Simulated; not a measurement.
## SnO2: the effect of functional

Crystal: SnO2.

```
CELL_PARAMETERS angstrom
1.62780 0.93981 4.83239
-1.62780 0.93981 4.83239
0.00000 -1.87962 4.83239
ATOMIC_POSITIONS crystal
Sn 0.50000 0.50000 0.50000
O 0.76283 0.76283 0.76283
O 0.23717 0.23717 0.23717
```

Measurements of this composition are mostly on another form, of space group No. 136.

The cell isn't the ideal one: volume scaled by 1.02.

Alike in all runs:

| Property | Result |
| --- | --- |
| Program | unnamed code |
| Task | single point |
| Potentials or basis | all-electron LAPW, scalar-relativistic |
| Cutoff | 348 eV (chosen from the basis error) |
| Basis error allowed | 0.002 eV/atom |
| k mesh | 10 × 10 × 10 |
| Occupations | fermi-dirac, width 0.05 eV |
| Spin | no spin polarisation |

```csv
functional,gap on the mesh (eV),pressure (GPa),largest force (eV/Å)
LDA,1.66,-11.4,0.86
PBEsol,1.75,-7.6,0.59
r2SCAN,?,?,?
```

Question: What does the run with functional r2SCAN give?

Answer: gap on the mesh 2.30 eV; pressure -9.7 GPa; largest force 0.83 eV/Å.

Caveats: spin-orbit coupling is left out, which moves the levels of the heavy elements.

A k mesh can miss the band edges.

Wall times with 3 atoms in the input: LDA single point, 26 s; PBEsol single point, 27 s; r2SCAN single point, 33 s. They ran on 2 threads of Intel Xeon at 2.7 GHz. Each time covers all that its run computed. The hosts were shared, so the times are rough. The program was a development build.
